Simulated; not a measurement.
# Li2O (Fm-3m): phonons with PBE

Aim: the phonons of Li2O with PBE.

Program: an electronic-structure code. These are calculated values, not measurements. Logs are shortened: lines on timing, memory, paths and dates and some standing lists are left out, and cuts for length are marked.

## (1) The structure

The structure is cubic, space group Fm-3m (No. 225). Conventional cell: a = 4.654 Å, b = 4.654 Å, c = 4.654 Å, α = 90.00°, β = 90.00°, γ = 90.00°. Around O (site symmetry m-3m) lie 8 Li at 2.02 Å. Around Li (site symmetry -43m) lie 4 O at 2.02 Å.

The cell comes from a database or a generator and needn't be the stable form of this composition.

## (2) Phonons, PBE

The input, input.yaml:

```yaml
crystal:
  lattice:
    - [0.0, 2.3268543819, 2.3268543819]
    - [2.3268543819, 0.0, 2.3268543819]
    - [2.3268543819, 2.3268543819, 0.0]
  atoms:
    - { symbol: O, position: [0.0, 0.0, 0.0] }
    - { symbol: Li, position: [0.25, 0.25, 0.25] }
    - { symbol: Li, position: [0.75, 0.75, 0.75] }
kpoints:
  mp_grid: { grid: [10, 10, 10] }
scf:
  occupations: { method: fermi_dirac, width: 0.05 }
hamiltonian:
  xc: pbe
  pseudopotentials: { kind: all_electron, lapw: { basis_error: 0.002 } }
output: {}
phonons:
  method: fd
  supercell: [1, 1, 1]
```

Potentials or basis: all-electron LAPW, scalar-relativistic.

Command:

```sh
> dft run input.yaml --threads 2 --pin off --max-ram 6144MiB --backend cpu --events-out ev --progress --plain --runs-dir out
```

Standard output:

```text
Warning: RAYON_NUM_THREADS=2 ignored (pool sized by the plan → 2); use --threads N
LAPW: plane waves up to 8.389 Å⁻¹, error target 2.0e-3 eV per atom; small_component_spin mean_spin; Li in spheres of 0.875 Å, 3 of its electrons in bands, Dirac shells []; O in spheres of 1.079 Å, 6 of its electrons in bands, Dirac shells [] (how accurate: hamiltonian.pseudopotentials.lapw.basis_error, Limitations)
Engine: dft, aarch64-unknown-linux-gnu
Pseudopotentials: kind: all_electron
Pseudopotential: O, LAPW, valence charge 6, lapw/all_electron/scalar/gaussian/O, Koelling and Harmon's equation, gaussian nucleus
Pseudopotential: Li, LAPW, valence charge 3, lapw/all_electron/scalar/gaussian/Li, Koelling and Harmon's equation, gaussian nucleus
Functional definition: PBE
  parameter kappa = 0.804
  parameter beta = 0.06672455060314922
  exchange = pbe_x(kappa = kappa, mu = beta*pi^2/3)
  correlation = pbe_c(beta = beta)
Crystal: 3 atoms, lattice volume = 25.196 Å³
Basis set: ecut = 268.1069782046071 eV, 259 PW (Γ), exchange–correlation at level 2
Bands: 10, of which v1, the nominal top of the filled ones, is band 6 counted from 1 (5 counted from 0)
Symmetry: 48 space group operations
k-points: 47 of 1000
Non-local potential: O, projectors of the file, none
Non-local potential: Li, projectors of the file, none
Initial density: superposition of atomic densities (chi_scale 0.1, normalization cell, long waves kept (reshape's long-wave potential 0.00 eV rms))
Initial wavefunctions: plane waves of lowest kinetic energy (no species holds an atomic orbital)
Functional: x = pbe(κ = 0.804, μ = 0.2195149727645171), c = pbe(β = 0.06672455060314922)
iter 1 solved again at ethr=2.39e-2 eV; its pass at ethr=1.00e-1 eV (dr2=2.87e0 eV) is discarded
SCF iter   1: F=—  HF=-2462.519216 eV  |F-HF|=—  |Δ(HF+E_count)|=         —  Δρ=9.16e-2  dr2=2.86e0  ethr=2.39e-2  ⟨swp⟩=2.0  Hψ=3343  notcnv=0
preconditioner: auto → none  [insulator: Δε(μ)=7.450 eV  Ē_g=17.671 eV  σ=0.050 eV  W_gap=1.00  n_scr=8 (ndim 8)  ℏωp=20.9 eV  f_vac=0.000  D(μ)=0.00/eV (n_scr^D=0)  ε∞_Penn≈2.4]
iter 2 solved again at ethr=1.57e-3 eV; its pass at ethr=2.39e-2 eV (dr2=1.89e-1 eV) is discarded
SCF iter   2: F=—  HF=-2461.407426 eV  |F-HF|=—  |Δ(HF+E_count)|=    1.11e0  Δρ=3.00e-2  dr2=1.89e-1  ethr=1.57e-3  ⟨swp⟩=2.0  Hψ=2572  notcnv=0
SCF iter   3: F=—  HF=-2460.806997 eV  |F-HF|=—  |Δ(HF+E_count)|=   6.00e-1  Δρ=1.67e-2  dr2=1.02e-1  ethr=1.57e-3  ⟨swp⟩=3.0  Hψ=1568  notcnv=0
SCF iter   4: F=—  HF=-2460.803503 eV  |F-HF|=—  |Δ(HF+E_count)|=         —  Δρ=2.77e-3  dr2=2.32e-3  ethr=8.51e-4  ⟨swp⟩=2.0  Hψ=1410  notcnv=0
the basis was enlarged: its passes take 72.7 KiB over the memory plan, 2 of 2 planned eigensolver slots
SCF iter   5: F=—  HF=-2460.802259 eV  |F-HF|=—  |Δ(HF+E_count)|=   1.24e-3  Δρ=3.68e-4  dr2=3.13e-5  ethr=1.93e-5  ⟨swp⟩=2.0  Hψ=1222  notcnv=0
SCF iter   6: F=—  HF=-2460.802242 eV  |F-HF|=—  |Δ(HF+E_count)|=   1.74e-5  Δρ=2.87e-5  dr2=1.45e-7  ethr=2.60e-7  ⟨swp⟩=2.2  Hψ=1231  notcnv=0
SCF iter   7: F=-2460.802269 eV  HF=-2460.802269 eV  |F-HF|=1.77e-9  |Δ(HF+E_count)|=   2.72e-5  Δρ=1.95e-6  dr2=6.54e-10  ethr=1.21e-9  ⟨swp⟩=3.0  Hψ=1450  notcnv=0
SCF 1 converged in 7 iterations: F = -2460.802269 eV  dr2 = 6.54e-10
Symmetry: 8 space group operations
k-points: 102 of 1000 (time reversal used)
Initial density: handed on by an earlier stage of this run
Initial wavefunctions: plane waves of lowest kinetic energy (no species holds an atomic orbital; no wavefunctions were taken with the density)
iter 1 solved again at ethr=1.41e-6 eV; its pass at ethr=1.00e-1 eV (dr2=1.70e-4 eV) is discarded
SCF iter   1: F=—  HF=-2460.802064 eV  |F-HF|=—  |Δ(HF+E_count)|=         —  Δρ=6.89e-4  dr2=1.68e-4  ethr=1.41e-6  ⟨swp⟩=4.1  Hψ=8824  notcnv=0
preconditioner: auto → none  [insulator: Δε(μ)=4.942 eV  Ē_g=15.713 eV  σ=0.050 eV  W_gap=1.00  n_scr=8 (ndim 8)  ℏωp=20.9 eV  f_vac=0.000  D(μ)=0.00/eV (n_scr^D=0)  ε∞_Penn≈2.8]
SCF iter   2: F=—  HF=-2460.802012 eV  |F-HF|=—  |Δ(HF+E_count)|=   5.24e-5  Δρ=2.78e-4  dr2=2.18e-5  ethr=1.40e-6  ⟨swp⟩=2.0  Hψ=2652  notcnv=0
iter 3 solved again at ethr=4.56e-9 eV; its pass at ethr=1.82e-7 eV (dr2=5.48e-7 eV) is discarded
SCF iter   3: F=—  HF=-2460.802041 eV  |F-HF|=—  |Δ(HF+E_count)|=   2.94e-5  Δρ=6.30e-5  dr2=5.40e-7  ethr=4.56e-9  ⟨swp⟩=2.0  Hψ=4692  notcnv=0
SCF iter   4: F=—  HF=-2460.802042 eV  |F-HF|=—  |Δ(HF+E_count)|=   6.85e-7  Δρ=1.88e-5  dr2=1.01e-7  ethr=4.50e-9  ⟨swp⟩=2.7  Hψ=2724  notcnv=0
SCF iter   5: F=—  HF=-2460.802042 eV  |F-HF|=—  |Δ(HF+E_count)|=   1.17e-7  Δρ=3.50e-6  dr2=1.17e-9  ethr=8.42e-10  ⟨swp⟩=2.2  Hψ=2688  notcnv=0
SCF iter   6: F=-2460.802042 eV  HF=-2460.802042 eV  |F-HF|=6.23e-11  |Δ(HF+E_count)|=   4.54e-9  Δρ=4.27e-7  dr2=4.01e-11  ethr=9.78e-12  ⟨swp⟩=3.0  Hψ=3060  notcnv=0
SCF 2 converged in 6 iterations: F = -2460.802042 eV  dr2 = 4.01e-11
Symmetry: 4 space group operations
k-points: 171 of 1000 (time reversal used)
iter 1 solved again at ethr=1.97e-7 eV; its pass at ethr=1.00e-1 eV (dr2=2.37e-5 eV) is discarded
SCF iter   1: F=—  HF=-2460.802025 eV  |F-HF|=—  |Δ(HF+E_count)|=         —  Δρ=2.75e-4  dr2=1.93e-5  ethr=1.97e-7  ⟨swp⟩=4.7  Hψ=15476  notcnv=0
preconditioner: auto → none  [insulator: Δε(μ)=4.931 eV  Ē_g=15.713 eV  σ=0.050 eV  W_gap=1.00  n_scr=8 (ndim 8)  ℏωp=20.9 eV  f_vac=0.000  D(μ)=0.00/eV (n_scr^D=0)  ε∞_Penn≈2.8]
SCF iter   2: F=—  HF=-2460.802047 eV  |F-HF|=—  |Δ(HF+E_count)|=   2.14e-5  Δρ=1.15e-4  dr2=3.08e-6  ethr=1.61e-7  ⟨swp⟩=2.0  Hψ=4446  notcnv=0
iter 3 solved again at ethr=2.66e-10 eV; its pass at ethr=2.57e-8 eV (dr2=3.19e-8 eV) is discarded
SCF iter   3: F=—  HF=-2460.802047 eV  |F-HF|=—  |Δ(HF+E_count)|=   1.69e-7  Δρ=1.42e-5  dr2=3.20e-8  ethr=2.66e-10  ⟨swp⟩=2.0  Hψ=7866  notcnv=0
SCF iter   4: F=—  HF=-2460.802047 eV  |F-HF|=—  |Δ(HF+E_count)|=   5.06e-8  Δρ=3.62e-6  dr2=3.16e-9  ethr=2.66e-10  ⟨swp⟩=2.0  Hψ=4446  notcnv=0
SCF iter   5: F=-2460.802047 eV  HF=-2460.802047 eV  |F-HF|=5.46e-12  |Δ(HF+E_count)|=   2.20e-9  Δρ=1.54e-6  dr2=3.52e-10  ethr=2.64e-11  ⟨swp⟩=2.5  Hψ=4605  notcnv=0
SCF 3 converged in 5 iterations: F = -2460.802047 eV  dr2 = 3.52e-10
SCF converged after 7 iterations
Free energy (F): -2460.802269 eV
Harris-Foulkes:  -2460.802269 eV  (|F-HF|=1.77e-9)
Internal energy: -2460.802269 eV  (E = F + TS)
E sigma→0 (E₀):  -2460.802269 eV
Fermi energy:    5.135477 eV
--- Per-component energies (eV) ---
  E_band       = -177.416689
  E_kinetic    = 2453.288339
  E_xc         = -337.967649
  E_electrostatic = -4576.122959  (all electrons and nuclei)
  E_smearing   = -0.000000  (= −TS)
  E_closure    = 0.000000  (closes the sum)
  E_atoms      = -2446.472762  (free atoms, spherical and without spin; not in F)
  Σ components = -2460.802269   (vs F -2460.802269, Δ=0.00e0)
  Basis errors (estimates in eV, not in F): energy 7.8e-4 per atom: plane waves 7.0e-4 (4.0e-4 summed), levels above the bands 7.1e-101, relativity 1.6e-7, radial functions 8.3e-5, core shells 1.1e-6; eigenvalues (radial functions only) 3.6e-5; not estimated: angular momenta, meshes, grids; target (lapw.basis_error) 2.0e-3; muffin-tin radii Li 0.875 Å, O 1.079 Å
--- Forces (eV/Å), atoms counted from 1 ---
  atom   1  O     -0.00000000    -0.00000000    -0.00000000
  atom   2  Li    -0.00000000     0.00000000     0.00000000
  atom   3  Li    -0.00000000     0.00000000     0.00000000
  max |Σ_I F_I| component: 5.55e-17 eV/Å
--- Band table (eV; the first three rows and the last of 47) ---
  k-point 0: bands = ["-40.3738", "-40.0664", "-12.7815", "2.6206", "2.6206", "2.6206", "7.7212", "14.4250", "14.4250", "14.4250"]
  k-point 1: bands = ["-40.3651", "-40.0729", "-12.7626", "2.2853", "2.5747", "2.5747", "7.9988", "14.4338", "14.5673", "14.5673"]
  k-point 2: bands = ["-40.3402", "-40.0918", "-12.7115", "1.5174", "2.4595", "2.4595", "8.6955", "14.3352", "14.8321", "14.8321"]
  k-point 46: bands = ["-40.2194", "-40.1884", "-12.5088", "0.8887", "1.1234", "1.1965", "9.4054", "13.2550", "16.3003", "16.6386"]
--- Phonons: 2 displaced members + reference (amplitude 0.01 Å, Σ member SCF iterations 11) ---
  symmetry images taken by strict's conditions (phonons.symmetry_images: auto; settled by no image being taken that strict refuses)
  ASR residual: 6.554e-4 → 0.000e0 eV/Å²; symmetrization residual: 1.343e-4 eV/Å²
  largest component of a force at the reference: 3.7e-17 eV/Å
  ASR residual per site (eV/Å²): 4.13e-4 6.55e-4 6.55e-4
  Γ frequencies (cm⁻¹): 0.00 0.00 0.00 407.92 407.92 407.92 509.34 509.34 509.34
  density of states and harmonic sums: on the 23×23×23 q-mesh, interpolated from the force constants of a 1×1×1 supercell (no non-analytic term)
  largest difference from the sums on the solved wave vectors: F 3.18e-1 eV, S 5.77e-4 and C_V 2.58e-4 eV/K
  zero-point energy: 0.203195 eV/cell   skipped modes (ω ≤ 0): 3   left out of the sums: 2.74e-5 of the cell's modes: C_V's classical limit lies that fraction below 3 k_B per atom; for a crystal, a wire or a layer, F and S can be off by more, and a phonons.interpolated_qmesh denser along its periods is the remedy for the sampling
```

It took 16 s on 2 threads of Arm Neoverse V1, shared host; peak memory 0.34 GiB.

Results:

| Item | Value |
| --- | --- |
| Free energy | -2460.8023 eV |
| Band gap on the k mesh | 4.94 eV, indirect (least direct gap 5.10 eV) |
| Highest phonon frequency at Γ, LO-TO splitting left out | 509 cm⁻¹ |

Phonon frequencies in cm⁻¹ (negative: imaginary):
```tsv
q point	frequencies
(0.000, 0.000, 0.000)	0 0 0 408 408 408 509 509 509
```

A k mesh can miss the band edges. Expect the measured gap to be larger: semilocal functionals such as PBE lack the derivative discontinuity.
